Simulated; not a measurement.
**Relaxing P₂W**

Theory: DFT PBE, scalar-relativistic, plane waves, PAW.

The start is a database structure of P₂W, space group C2/m (No. 12).

Input of the last, converged step (default PAW datasets):

```yaml
crystal:
  lattice:
    - [4.25, -1.584, 0.0]
    - [4.25, 1.584, 0.0]
    - [-3.66134, 0.0, 6.50659]
  atoms:
    - { symbol: P, position: [0.138, 0.138, 0.0241] }
    - { symbol: P, position: [0.862, 0.862, 0.9759] }
    - { symbol: P, position: [0.5988, 0.5988, 0.3968] }
    - { symbol: P, position: [0.4012, 0.4012, 0.6032] }
    - { symbol: W, position: [0.8418, 0.8418, 0.2935] }
    - { symbol: W, position: [0.1582, 0.1582, 0.7065] }
basis:
  ecutwfc: 420
kpoints:
  mp_grid: { grid: [12, 12, 6] }
hamiltonian:
  xc: pbe
scf:
  occupations: { method: gaussian, width: 0.1 }
output:
  forces: true
  stress: true
  eigenvalues: true
relax:
  adjacent_minimum: "off"
  f_tol: 0.01
  max_steps: 80
  cell: { stress_tol: 0.05 }
```

Launched as:

```bash
dft run input.yaml --threads 1 --pin off --max-ram 2560MiB --backend cpu --events-out ev --progress --plain --runs-dir out
```

Time: 4.4 min on 1 thread of Intel(R) Xeon(R) Platinum 8259CL CPU @ 2.50GHz (Skylake/Cascade Lake), on a shared host, peak memory 0.79 GiB.

The program printed at the end:

```
SCF converged after 5 iterations
Free energy (F): -23794.706140 eV
Harris-Foulkes:  -23794.706140 eV  (|F-HF|=0.00e0)
Internal energy: -23794.698045 eV  (E = F + TS)
E sigma→0 (E₀):  -23794.702092 eV
Entropy (-TS):   -0.008095 eV (-1.349 meV/atom)
Fermi energy:    15.425120 eV
--- Per-component energies (eV) ---
  E_band       = -206.265742
  E_kinetic    = 1194.179710
  E_local      = -2164.095440  (includes V_loc(G=0)·N_el)
  E_nonlocal   = 133.989900
  E_hartree    = 819.512657
  E_xc         = -785.427292
  E_vxc        = -728.392438  (∫ρ·V_xc dr)
  E_paw        = -19402.649376  (= ΣΔE_a)
  E_vpaw       = -280.972758  (= ΣTr[D̂ρ^β])
  E_aug_tail   = -0.000101  (compensation charges beyond the density's cutoff)
  E_ewald      = -3590.208102
  E_smearing   = -0.008095  (= −TS)
  E_closure    =  0.000000  (closes the sum)
  Σ components = -23794.706140   (vs F -23794.706140, Δ=0.00e0)
--- Forces (eV/Å), atoms counted from 1 ---
  atom   1  P     -0.00106325     0.00000000     0.00066949
  atom   2  P      0.00106325     0.00000000    -0.00066949
  atom   3  P      0.00016905     0.00000000    -0.00149887
  atom   4  P     -0.00016905     0.00000000     0.00149887
  atom   5  W     -0.00069768     0.00000000    -0.00272909
  atom   6  W      0.00069768     0.00000000     0.00272909
  max |Σ_I F_I| component: 4.34e-19 eV/Å
--- Stress (GPa, compression-positive) ---
        0.013829       0.000000       0.014244
        0.000000      -0.004730       0.000000
        0.014244       0.000000       0.025184
  P = ⅓ Tr σ = 0.0114 GPa (0.114 kbar)
--- Relaxed structure (5 steps of the walk, 5 accepted, 1 SCFs on fresh bases) ---
  F+E_penalty+E_count = -23794.70613979 eV   max|allowed force component| = 2.729e-3 eV/Å   (the final SCF, on the basis selected at the relaxed cell)
  cell:  # Å, volume = 89.0765 Å³
    - [4.263410, -1.594425, 0.002086]
    - [4.263410, 1.594425, 0.002086]
    - [-3.669698, 0.000000, 6.550175]
  atoms:
    - { symbol: P, position: [0.138435, 0.138435, 0.024927] }
    - { symbol: P, position: [0.861565, 0.861565, 0.975073] }
    - { symbol: P, position: [0.600339, 0.600339, 0.399468] }
    - { symbol: P, position: [0.399661, 0.399661, 0.600532] }
    - { symbol: W, position: [0.842272, 0.842272, 0.293523] }
    - { symbol: W, position: [0.157728, 0.157728, 0.706477] }
```

Absolute energies hang on the potentials; compare differences alone.

The result has space group C2/m (No. 12). Around P on Wyckoff site i (2 atoms of the primitive cell) lie 1 P at 2.20 Å, 3 W at 2.48–2.49 Å and 2 P at 2.65 Å; around P on Wyckoff site i (2 atoms of the primitive cell) lie 5 W at 2.51–2.64 Å and 3 P at 2.75–2.78 Å; W is coordinated by 8 P at 2.48–2.64 Å, 1 W at 2.95 Å and 2 W at 3.19 Å.

Against the elements it lies at -0.39 eV/atom. Energies over the elements count from the elements' standard structures at the same level, with no empirical corrections.

The k mesh leaves about 4 meV/atom of noise in metals. Spin–orbit coupling is left out.

Symmetry constrained the relaxation, so the result can be a saddle point.